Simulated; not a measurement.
Before relaxation, C put at a hollow P-P-P site (AlP, F-43m (No. 216), (1 1 1) face):

```
CELL_PARAMETERS angstrom
3.87390 0.00000 0.00000
-1.93695 3.35490 0.00000
0.00000 0.00000 26.11681
ATOMIC_POSITIONS crystal
P 0.00000 0.00000 0.32546
Al 0.33333 0.66667 0.35574
P 0.33333 0.66667 0.44657
Al 0.66667 0.33333 0.47265
P 0.66667 0.33333 0.56865
Al 0.00000 0.00000 0.59079
C 0.33333 0.66667 0.55327
```

Level of theory: DFT r2SCAN, scalar-relativistic, plane waves, PAW. Plane waves to 500 eV, a k mesh through Γ of 9×9×1 on the computed 7-atom cell and Gaussian smearing (0.05 eV); collinear spin from starting moments 0 0 0 0 0 0 2 μB. The cell repeats along c with a dipole correction in the vacuum.

Atoms 1, 2, 3 (counted from 1) are held. The cell is fixed. Force threshold 0.03 eV/Å.

(1) Where does it end?

The end is the local minimum or symmetric point that this start leads to. The slab is only 7.1 Å thick, so the energy isn't converged with thickness.

The state reached may not be the lowest one.

## Answers

(1) The energy falls by 1.178 eV in 11 steps, to:

```yaml
crystal:
  lattice:
    - [3.87390, 0.00000, 0.00000]
    - [-1.93695, 3.35490, 0.00000]
    - [0.00000, 0.00000, 26.11681]
  atoms:
    - { symbol: P, position: [0.00000, 0.00000, 0.32546] }
    - { symbol: Al, position: [0.33333, 0.66667, 0.35574] }
    - { symbol: P, position: [0.33333, 0.66667, 0.44657] }
    - { symbol: Al, position: [0.66667, 0.33333, 0.47470] }
    - { symbol: P, position: [0.66667, 0.33333, 0.56697] }
    - { symbol: Al, position: [0.00000, 0.00000, 0.60644] }
    - { symbol: C, position: [0.33333, 0.66667, 0.59926] }
```

Cost: 1 run of about 7.1 core-minutes, on Intel Xeon 6975P-C (Granite Rapids) (shared hosts).